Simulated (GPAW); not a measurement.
# IrPt3 (Pm-3m) in GPAW: settings compared

The runs below take IrPt3 through relaxation of cell and atoms, with PBEsol, PBEsol+D3, PBEsol+D3(BJ).

All numbers are computed with GPAW 26.7.0; they aren't measurements. Logs are shortened: lines on timing, memory, paths and dates and some standing lists are left out, and cuts for length are marked. The log counts tension as positive stress, the text compression.

### Step 1. Starting point

Symmetry: Pm-3m, No. 221, cubic system. Conventional cell: a = 3.951 Å, b = 3.951 Å, c = 3.951 Å, α = 90.00°, β = 90.00°, γ = 90.00°. Pt (site symmetry 4/mmm) is surrounded by 8 Pt at 2.79 Å and 4 Ir at 2.79 Å. Around Ir (site symmetry m-3m) lie 12 Pt at 2.79 Å.

The cell comes from a database or a generator and needn't be the stable form of this composition.

### Step 2. Relaxation of cell and atoms, PBEsol

The input, run.py:

```python
from ase import Atoms
from ase.filters import FrechetCellFilter
from ase.io import write
from ase.optimize import BFGS
from gpaw import GPAW, PW, setup_paths

setup_paths.insert(0, '.')

atoms = Atoms(['Pt', 'Pt', 'Pt', 'Ir'],
              cell=[[3.951253, 0.0, 0.0],
                    [0.0, 3.951253, 0.0],
                    [0.0, 0.0, 3.951253]],
              scaled_positions=[[0.5, 0.5, 0.0],
                                [0.5, 0.0, 0.5],
                                [0.0, 0.5, 0.5],
                                [0.0, 0.0, 0.0]],
              pbc=True)

calc = GPAW(mode=PW(600),
            xc='PBEsol',
            kpts={'size': (6, 6, 6), 'gamma': True},
            occupations={'name': 'fermi-dirac', 'width': 0.05},
            nbands=54,
            convergence={'density': 1e-05, 'forces': 0.0001},
            maxiter=150,
            txt='gpaw.txt')
atoms.calc = calc
opt = BFGS(FrechetCellFilter(atoms), trajectory='relax.traj', logfile='-')
done = opt.run(fmax=0.02, steps=60)
calc.write('gs.gpw')
write('result.traj', atoms)
print('Converged:', done)
print('Cell:', atoms.cell.cellpar().round(4))
print('Volume:', round(atoms.get_volume(), 4))
print(atoms.get_scaled_positions().round(5))
```

Potentials or basis: PAW data sets generated in the run's folder for this functional, pw.

Command:

```sh
$ gpaw-setup -f PBEsol Ir Pt
$ OMP_NUM_THREADS=1 python run.py
```

gpaw.txt:

```text
__  _  _
 | _ |_)|_||  |
 |__||  | ||/\| - 26.7.0

Input parameters:
  mode=PW(ecut=600.0),
  convergence={'density': 1e-05, 'forces': 0.0001},
  kpts=MonkhorstPack(size=(6, 6, 6), gamma=True),
  maxiter=150,
  nbands=54,
  occupations=Occupations(name='fermi-dirac', width=0.05),
  xc=XC(name='PBEsol')

Diagonalizing LCAO Hamiltonian
Converting LCAO to pw mode
   .---------.
  /|         |
 * |         |
 |Pt         |
 | |         |
 | .--Pt-----.
 |/    Pt   /
 Ir--------*

Atoms  # Å, Bohr magnetons
|   | symbol |        x |        y |        z |    initial magnetic moments |
|---|--------|----------|----------|----------|-----------------------------|
| 0 |     Pt | 1.975626 | 1.975626 | 0.000000 | ( 0.0000,  0.0000,  0.0000) |
| 1 |     Pt | 1.975626 | 0.000000 | 1.975626 | ( 0.0000,  0.0000,  0.0000) |
| 2 |     Pt | 0.000000 | 1.975626 | 1.975626 | ( 0.0000,  0.0000,  0.0000) |
| 3 |     Ir | 0.000000 | 0.000000 | 0.000000 | ( 0.0000,  0.0000,  0.0000) |

Unit cell  # Å
| periodic |        x |        y |        z |  lengths |    angles |
|----------|----------|----------|----------|----------|-----------|
|      yes | 3.951253 | 0.000000 | 0.000000 | 3.951253 | 90.000000 |
|      yes | 0.000000 | 3.951253 | 0.000000 | 3.951253 | 90.000000 |
|      yes | 0.000000 | 0.000000 | 3.951253 | 3.951253 | 90.000000 |

Number of symmetries: 48
Symmetry operations  # r_c * U_cc + t_c -> r_c
|    | kind |            matrix            |
|----|------|------------------------------|
|  0 |  E   |  1, 0, 0,  0, 1, 0,  0, 0, 1 |
|  1 |  σ   |  1, 0, 0,  0, 1, 0,  0, 0,-1 |
|  2 |  σ   |  1, 0, 0,  0, 0, 1,  0, 1, 0 |
|  3 |  C4  |  1, 0, 0,  0, 0, 1,  0,-1, 0 |
|  4 |  C4  |  1, 0, 0,  0, 0,-1,  0, 1, 0 |
|  5 |  σ   |  1, 0, 0,  0, 0,-1,  0,-1, 0 |
|  6 |  σ   |  1, 0, 0,  0,-1, 0,  0, 0, 1 |
|  7 |  C2  |  1, 0, 0,  0,-1, 0,  0, 0,-1 |
|  8 |  σ   |  0, 1, 0,  1, 0, 0,  0, 0, 1 |
|  9 |  C2  |  0, 1, 0,  1, 0, 0,  0, 0,-1 |
| 10 |  C3  |  0, 1, 0,  0, 0, 1,  1, 0, 0 |
| 11 |  S6  |  0, 1, 0,  0, 0, 1, -1, 0, 0 |
| 12 |  S6  |  0, 1, 0,  0, 0,-1,  1, 0, 0 |
| 13 |  C3  |  0, 1, 0,  0, 0,-1, -1, 0, 0 |
| 14 |  C4  |  0, 1, 0, -1, 0, 0,  0, 0, 1 |
| 15 |  S4  |  0, 1, 0, -1, 0, 0,  0, 0,-1 |
| 16 |  C3  |  0, 0, 1,  1, 0, 0,  0, 1, 0 |
| 17 |  S6  |  0, 0, 1,  1, 0, 0,  0,-1, 0 |
| 18 |  σ   |  0, 0, 1,  0, 1, 0,  1, 0, 0 |
| 19 |  C4  |  0, 0, 1,  0, 1, 0, -1, 0, 0 |
| 20 |  C2  |  0, 0, 1,  0,-1, 0,  1, 0, 0 |
| 21 |  S4  |  0, 0, 1,  0,-1, 0, -1, 0, 0 |
[... 229 lines left out ...]
Forces  # eV/Ang
|        x |        y |        z |
|----------|----------|----------|
| -0.00000 | -0.00000 |  0.00000 |  # Pt   0
|  0.00000 |  0.00000 | -0.00000 |  # Pt   1
|  0.00000 |  0.00000 |  0.00000 |  # Pt   2
| -0.00000 | -0.00000 |  0.00000 |  # Ir   3

Interpolating wave functions to new cell

         Pt
            Pt
              Pt
       Ir

Atoms  # Å, Bohr magnetons
|   | symbol |         x |         y |        z |    initial magnetic moments |
|---|--------|-----------|-----------|----------|-----------------------------|
| 0 |     Pt |  1.967566 |  1.967566 | 0.000000 | ( 0.0000,  0.0000,  0.0000) |
| 1 |     Pt |  1.967566 | -0.000000 | 1.967566 | ( 0.0000,  0.0000,  0.0000) |
| 2 |     Pt | -0.000000 |  1.967566 | 1.967566 | ( 0.0000,  0.0000,  0.0000) |
| 3 |     Ir | -0.000000 | -0.000000 | 0.000000 | ( 0.0000,  0.0000,  0.0000) |

Unit cell  # Å
| periodic |         x |         y |        z |  lengths |    angles |
|----------|-----------|-----------|----------|----------|-----------|
|      yes |  3.935133 | -0.000000 | 0.000000 | 3.935133 | 90.000000 |
|      yes | -0.000000 |  3.935133 | 0.000000 | 3.935133 | 90.000000 |
|      yes |  0.000000 |  0.000000 | 3.935133 | 3.935133 | 90.000000 |

Number of symmetries: 48
Symmetry operations  # r_c * U_cc + t_c -> r_c
|    | kind |            matrix            |
|----|------|------------------------------|
|  0 |  E   |  1, 0, 0,  0, 1, 0,  0, 0, 1 |
|  1 |  σ   |  1, 0, 0,  0, 1, 0,  0, 0,-1 |
|  2 |  σ   |  1, 0, 0,  0, 0, 1,  0, 1, 0 |
|  3 |  C4  |  1, 0, 0,  0, 0, 1,  0,-1, 0 |
|  4 |  C4  |  1, 0, 0,  0, 0,-1,  0, 1, 0 |
|  5 |  σ   |  1, 0, 0,  0, 0,-1,  0,-1, 0 |
|  6 |  σ   |  1, 0, 0,  0,-1, 0,  0, 0, 1 |
|  7 |  C2  |  1, 0, 0,  0,-1, 0,  0, 0,-1 |
|  8 |  σ   |  0, 1, 0,  1, 0, 0,  0, 0, 1 |
|  9 |  C2  |  0, 1, 0,  1, 0, 0,  0, 0,-1 |
| 10 |  C3  |  0, 1, 0,  0, 0, 1,  1, 0, 0 |
| 11 |  S6  |  0, 1, 0,  0, 0, 1, -1, 0, 0 |
| 12 |  S6  |  0, 1, 0,  0, 0,-1,  1, 0, 0 |
| 13 |  C3  |  0, 1, 0,  0, 0,-1, -1, 0, 0 |
| 14 |  C4  |  0, 1, 0, -1, 0, 0,  0, 0, 1 |
| 15 |  S4  |  0, 1, 0, -1, 0, 0,  0, 0,-1 |
| 16 |  C3  |  0, 0, 1,  1, 0, 0,  0, 1, 0 |
| 17 |  S6  |  0, 0, 1,  1, 0, 0,  0,-1, 0 |
| 18 |  σ   |  0, 0, 1,  0, 1, 0,  1, 0, 0 |
| 19 |  C4  |  0, 0, 1,  0, 1, 0, -1, 0, 0 |
| 20 |  C2  |  0, 0, 1,  0,-1, 0,  1, 0, 0 |
| 21 |  S4  |  0, 0, 1,  0,-1, 0, -1, 0, 0 |
[... 153 lines left out ...]
convergence criteria:
- Maximum integral of absolute [dens]ity change: 1e-05 electrons / valence electron
- Maximum change in the atomic [forces] across last 2 cycles: 0.0001 eV/Ang OR
Maximum error relative to the maximum force is below inf
- Maximum [total energy] change in last 3 cyles: 0.0005 eV / valence electron
- Maximum integral of absolute [eigenst]ate change: 4e-08 eV^2 / valence electron
maximum number of iterations: 150

SCF iterations
|iter     | |      energy | eigst |  dens |force |
|---------|-|-------------|-------|-------|------|
|iter:   1| |  -31.895918 | -2.06 |       |      |
|iter:   2| |  -31.889996 | -4.37 | -2.08 |      |
|iter:   3| |  -31.870031c| -3.63 | -2.13 |      |
|iter:   4| |  -31.878209c| -4.20 | -2.78 |      |
|iter:   5| |  -31.870438c| -4.57 | -2.52 |      |
|iter:   6| |  -31.870952c| -4.77 | -3.20 |      |
|iter:   7| |  -31.871040c| -5.82 | -3.94 |      |
|iter:   8| |  -31.871038c| -7.43c| -4.56 |      |
|iter:   9| |  -31.871037c| -7.74c| -4.87 |      |
|iter:  10| |  -31.871036c| -8.44c| -5.62c|      |
|iter:  11| |  -31.871036c| -9.02c| -6.20c|-23.54c|

Converged in 11 steps
Energy contributions relative to reference atoms: (reference = -1985054.654825)

Energy contributions:
  Kinetic:         -35.018501
  Coulomb:          27.869272
  Zero:             -1.929187
  External:          0.000000
  Xc:              -22.769423
  Entropy:          -0.046392
  Spinorbit:         0.000000
  ----------------------------
  Free energy:     -31.894232
  Extrapolated:    -31.871036

dipole moment: (-27.725103, -27.725103, -27.725103)  # |e|*Ang
[... 26 lines left out ...]
No gap
No difference between direct/indirect transitions

Stress tensor  # eV/Ang^3
|        x |        y |        z |
|----------|----------|----------|
| 0.055034 | 0.000000 | 0.000000 |
| 0.000000 | 0.055034 | 0.000000 |
| 0.000000 | 0.000000 | 0.055034 |

Forces  # eV/Ang
|       x |       y |       z |
|---------|---------|---------|
| 0.00000 | 0.00000 | 0.00000 |  # Pt   0
| 0.00000 | 0.00000 | 0.00000 |  # Pt   1
| 0.00000 | 0.00000 | 0.00000 |  # Pt   2
| 0.00000 | 0.00000 | 0.00000 |  # Ir   3

Interpolating wave functions to new cell

         Pt
            Pt
              Pt
       Ir

Atoms  # Å, Bohr magnetons
|   | symbol |         x |        y |         z |    initial magnetic moments |
|---|--------|-----------|----------|-----------|-----------------------------|
| 0 |     Pt |  1.945671 | 1.945671 | -0.000000 | ( 0.0000,  0.0000,  0.0000) |
| 1 |     Pt |  1.945671 | 0.000000 |  1.945671 | ( 0.0000,  0.0000,  0.0000) |
| 2 |     Pt |  0.000000 | 1.945671 |  1.945671 | ( 0.0000,  0.0000,  0.0000) |
| 3 |     Ir | -0.000000 | 0.000000 | -0.000000 | ( 0.0000,  0.0000,  0.0000) |

Unit cell  # Å
| periodic |        x |        y |        z |  lengths |    angles |
|----------|----------|----------|----------|----------|-----------|
|      yes | 3.891341 | 0.000000 | 0.000000 | 3.891341 | 90.000000 |
|      yes | 0.000000 | 3.891341 | 0.000000 | 3.891341 | 90.000000 |
|      yes | 0.000000 | 0.000000 | 3.891341 | 3.891341 | 90.000000 |

Number of symmetries: 48
Symmetry operations  # r_c * U_cc + t_c -> r_c
|    | kind |            matrix            |
|----|------|------------------------------|
|  0 |  E   |  1, 0, 0,  0, 1, 0,  0, 0, 1 |
|  1 |  σ   |  1, 0, 0,  0, 1, 0,  0, 0,-1 |
|  2 |  σ   |  1, 0, 0,  0, 0, 1,  0, 1, 0 |
|  3 |  C4  |  1, 0, 0,  0, 0, 1,  0,-1, 0 |
|  4 |  C4  |  1, 0, 0,  0, 0,-1,  0, 1, 0 |
|  5 |  σ   |  1, 0, 0,  0, 0,-1,  0,-1, 0 |
|  6 |  σ   |  1, 0, 0,  0,-1, 0,  0, 0, 1 |
|  7 |  C2  |  1, 0, 0,  0,-1, 0,  0, 0,-1 |
|  8 |  σ   |  0, 1, 0,  1, 0, 0,  0, 0, 1 |
|  9 |  C2  |  0, 1, 0,  1, 0, 0,  0, 0,-1 |
| 10 |  C3  |  0, 1, 0,  0, 0, 1,  1, 0, 0 |
| 11 |  S6  |  0, 1, 0,  0, 0, 1, -1, 0, 0 |
| 12 |  S6  |  0, 1, 0,  0, 0,-1,  1, 0, 0 |
| 13 |  C3  |  0, 1, 0,  0, 0,-1, -1, 0, 0 |
| 14 |  C4  |  0, 1, 0, -1, 0, 0,  0, 0, 1 |
| 15 |  S4  |  0, 1, 0, -1, 0, 0,  0, 0,-1 |
| 16 |  C3  |  0, 0, 1,  1, 0, 0,  0, 1, 0 |
| 17 |  S6  |  0, 0, 1,  1, 0, 0,  0,-1, 0 |
| 18 |  σ   |  0, 0, 1,  0, 1, 0,  1, 0, 0 |
| 19 |  C4  |  0, 0, 1,  0, 1, 0, -1, 0, 0 |
| 20 |  C2  |  0, 0, 1,  0,-1, 0,  1, 0, 0 |
| 21 |  S4  |  0, 0, 1,  0,-1, 0, -1, 0, 0 |
[... 199 lines left out ...]
|         17 |         5.949 |     2.000 |
|         18 |         5.949 |     2.000 |
|         19 |         8.925 |     2.000 |
|         20 |         8.925 |     2.000 |
|         21 |         8.925 |     2.000 |
|         22 |        11.195 |     2.000 |
[... 8 lines left out ...]
|         31 |        13.897 |     0.000 |
|         32 |        13.897 |     0.000 |
|        ... |               |           |
|         53 |        36.572 |     0.000 |

No gap
No difference between direct/indirect transitions

Stress tensor  # eV/Ang^3
|         x |         y |         z |
|-----------|-----------|-----------|
| -0.004593 |  0.000000 |  0.000000 |
|  0.000000 | -0.004593 |  0.000000 |
|  0.000000 |  0.000000 | -0.004593 |

Forces  # eV/Ang
|        x |        y |       z |
|----------|----------|---------|
| -0.00000 | -0.00000 | 0.00000 |  # Pt   0
|  0.00000 | -0.00000 | 0.00000 |  # Pt   1
| -0.00000 |  0.00000 | 0.00000 |  # Pt   2
|  0.00000 | -0.00000 | 0.00000 |  # Ir   3

Interpolating wave functions to new cell

         Pt
            Pt
              Pt
       Ir

Atoms  # Å, Bohr magnetons
|   | symbol |         x |         y |         z |    initial magnetic moments |
|---|--------|-----------|-----------|-----------|-----------------------------|
| 0 |     Pt |  1.947297 |  1.947297 | -0.000000 | ( 0.0000,  0.0000,  0.0000) |
| 1 |     Pt |  1.947297 | -0.000000 |  1.947297 | ( 0.0000,  0.0000,  0.0000) |
| 2 |     Pt | -0.000000 |  1.947297 |  1.947297 | ( 0.0000,  0.0000,  0.0000) |
| 3 |     Ir | -0.000000 |  0.000000 | -0.000000 | ( 0.0000,  0.0000,  0.0000) |

Unit cell  # Å
| periodic |         x |         y |         z |  lengths |    angles |
|----------|-----------|-----------|-----------|----------|-----------|
|      yes |  3.894594 | -0.000000 | -0.000000 | 3.894594 | 90.000000 |
|      yes | -0.000000 |  3.894594 |  0.000000 | 3.894594 | 90.000000 |
|      yes |  0.000000 |  0.000000 |  3.894594 | 3.894594 | 90.000000 |

Number of symmetries: 48
Symmetry operations  # r_c * U_cc + t_c -> r_c
|    | kind |            matrix            |
|----|------|------------------------------|
|  0 |  E   |  1, 0, 0,  0, 1, 0,  0, 0, 1 |
|  1 |  σ   |  1, 0, 0,  0, 1, 0,  0, 0,-1 |
|  2 |  σ   |  1, 0, 0,  0, 0, 1,  0, 1, 0 |
|  3 |  C4  |  1, 0, 0,  0, 0, 1,  0,-1, 0 |
|  4 |  C4  |  1, 0, 0,  0, 0,-1,  0, 1, 0 |
|  5 |  σ   |  1, 0, 0,  0, 0,-1,  0,-1, 0 |
|  6 |  σ   |  1, 0, 0,  0,-1, 0,  0, 0, 1 |
|  7 |  C2  |  1, 0, 0,  0,-1, 0,  0, 0,-1 |
|  8 |  σ   |  0, 1, 0,  1, 0, 0,  0, 0, 1 |
|  9 |  C2  |  0, 1, 0,  1, 0, 0,  0, 0,-1 |
| 10 |  C3  |  0, 1, 0,  0, 0, 1,  1, 0, 0 |
| 11 |  S6  |  0, 1, 0,  0, 0, 1, -1, 0, 0 |
| 12 |  S6  |  0, 1, 0,  0, 0,-1,  1, 0, 0 |
| 13 |  C3  |  0, 1, 0,  0, 0,-1, -1, 0, 0 |
| 14 |  C4  |  0, 1, 0, -1, 0, 0,  0, 0, 1 |
| 15 |  S4  |  0, 1, 0, -1, 0, 0,  0, 0,-1 |
| 16 |  C3  |  0, 0, 1,  1, 0, 0,  0, 1, 0 |
| 17 |  S6  |  0, 0, 1,  1, 0, 0,  0,-1, 0 |
| 18 |  σ   |  0, 0, 1,  0, 1, 0,  1, 0, 0 |
| 19 |  C4  |  0, 0, 1,  0, 1, 0, -1, 0, 0 |
| 20 |  C2  |  0, 0, 1,  0,-1, 0,  1, 0, 0 |
| 21 |  S4  |  0, 0, 1,  0,-1, 0, -1, 0, 0 |
[... 197 lines left out ...]
|         17 |         5.924 |     2.000 |
|         18 |         5.924 |     2.000 |
|         19 |         8.889 |     2.000 |
|         20 |         8.889 |     2.000 |
|         21 |         8.889 |     2.000 |
|         22 |        11.150 |     2.000 |
[... 8 lines left out ...]
|         31 |        13.840 |     0.000 |
|         32 |        13.840 |     0.000 |
|        ... |               |           |
|         53 |        36.478 |     0.000 |

No gap
No difference between direct/indirect transitions

Stress tensor  # eV/Ang^3
|         x |         y |        z |
|-----------|-----------|----------|
|  0.000238 | -0.000000 | 0.000000 |
| -0.000000 |  0.000238 | 0.000000 |
|  0.000000 |  0.000000 | 0.000238 |

Forces  # eV/Ang
|        x |       y |        z |
|----------|---------|----------|
|  0.00000 | 0.00000 | -0.00000 |  # Pt   0
|  0.00000 | 0.00000 |  0.00000 |  # Pt   1
| -0.00000 | 0.00000 | -0.00000 |  # Pt   2
|  0.00000 | 0.00000 |  0.00000 |  # Ir   3

# Writing to gs.gpw (mode='')
```

It took 76 s on 1 thread of AMD EPYC 9R45 (Zen 5), shared host; peak memory 0.25 GiB.

What came out:

```yaml
Free_energy: -31.9466 eV
Relaxed_volume: 14.77 Å³/atom
Relaxed_cell: a = 3.895 Å, b = 3.895 Å, c = 3.895 Å, α = 90.00°, β = 90.00°, γ = 90.00°
Space_group_after_relaxing_to_0.05_Å: Pm-3m (No. 221)
Energy_gained_by_relaxing: 25.5 meV/atom
Ionic_steps: 4
Pressure_after_relaxing: 0.0 GPa
Band_gap_on_the_k_mesh: none (metal or under the smearing width)
```

Step by step:
| step | energy change (eV) | largest force (eV/Å) | pressure (GPa) | volume (Å³) |
| --- | --- | --- | --- | --- |
| 1 | 0.0000 | 0.0000 | -11.89 | 61.69 |
| 2 | -0.0488 | 0.0000 | -8.82 | 60.94 |
| 3 | -0.1017 | 0.0000 | 0.74 | 58.92 |
| 4 | -0.1021 | 0.0000 | -0.04 | 59.07 |

Final structure:
```yaml
crystal:
  lattice:
    - [3.89459, 0.00000, 0.00000]
    - [0.00000, 3.89459, 0.00000]
    - [0.00000, 0.00000, 3.89459]
  atoms:
    - { symbol: Pt, position: [0.50000, 0.50000, 0.00000] }
    - { symbol: Pt, position: [0.50000, 0.00000, 0.50000] }
    - { symbol: Pt, position: [0.00000, 0.50000, 0.50000] }
    - { symbol: Ir, position: [0.00000, 0.00000, 0.00000] }
```

Caveat: the real-space grid changes only in steps as the cell moves.

### Step 3. Relaxation of cell and atoms, PBEsol+D3

Edit run.py of step 2 so:

```diff
@@ -1,2 +1,3 @@
 from ase import Atoms
+from ase.calculators.mixing import SumCalculator
 from ase.filters import FrechetCellFilter
@@ -4,2 +5,3 @@
 from ase.optimize import BFGS
+from dftd3.ase import DFTD3
 from gpaw import GPAW, PW, setup_paths
@@ -26,3 +28,3 @@
             txt='gpaw.txt')
-atoms.calc = calc
+atoms.calc = SumCalculator([calc, DFTD3(method='pbesol', damping='d3zero')])
 opt = BFGS(FrechetCellFilter(atoms), trajectory='relax.traj', logfile='-')
```

Potentials or basis: PAW data sets generated in the run's folder for this functional, pw.

Command:

```sh
$ gpaw-setup -f PBEsol Ir Pt
$ OMP_NUM_THREADS=1 python run.py
```

It took 78 s on 1 thread of AMD EPYC 9R45 (Zen 5), shared host; peak memory 0.26 GiB.

It converged, with:

* Free energy: -34.4430 eV
* Relaxed volume: 14.39 Å³/atom
* Relaxed cell: a = 3.861 Å, b = 3.861 Å, c = 3.861 Å, α = 90.00°, β = 90.00°, γ = 90.00°
* Space group after relaxing (to 0.05 Å): Pm-3m (No. 221)
* Energy gained by relaxing: 66.9 meV/atom
* Ionic steps: 4
* Pressure after relaxing: -0.2 GPa
* Band gap on the k mesh: none (metal or under the smearing width)
* Dispersion energy per atom: -0.634 eV

Step by step:
| step | energy change (eV) | largest force (eV/Å) | pressure (GPa) | volume (Å³) |
| --- | --- | --- | --- | --- |
| 1 | 0.0000 | 0.0000 | -19.13 | 61.69 |
| 2 | -0.1269 | 0.0000 | -14.47 | 60.48 |
| 3 | -0.2650 | 0.0000 | 2.18 | 57.16 |
| 4 | -0.2676 | 0.0000 | -0.18 | 57.56 |

Final structure:
```
CELL_PARAMETERS angstrom
3.86114 0.00000 0.00000
0.00000 3.86114 0.00000
0.00000 0.00000 3.86114
ATOMIC_POSITIONS crystal
Pt 0.50000 0.50000 0.00000
Pt 0.50000 0.00000 0.50000
Pt 0.00000 0.50000 0.50000
Ir 0.00000 0.00000 0.00000
```

Levels at points of the mesh, in eV from the Fermi level:
```tsv
k point	band 28	band 29	band 30	band 31	band 32	band 33	band 34	band 35	band 36	band 37
(0.00, 0.00, 0.00)	0.36	0.40	0.40	1.07	1.07	1.07	1.62	1.62	1.62	9.54
(0.50, 0.00, 0.00)	-1.96	-1.96	-1.74	-1.12	-0.49	0.37	1.07	7.35	7.89	8.52
(0.50, 0.50, 0.00)	-2.13	-2.05	-2.03	-1.48	-1.48	1.84	1.84	2.34	2.57	11.02
(0.50, 0.50, 0.50)	-0.74	-0.14	-0.14	-0.14	0.41	0.41	0.41	0.43	0.43	6.41
```

Caveat: the real-space grid changes only in steps as the cell moves; pairwise dispersion overbinds metals, which lowers pressure and volume. The run has no spin-orbit coupling, so splittings on Ir, Pt are missing.

[end of part 1 of 2]
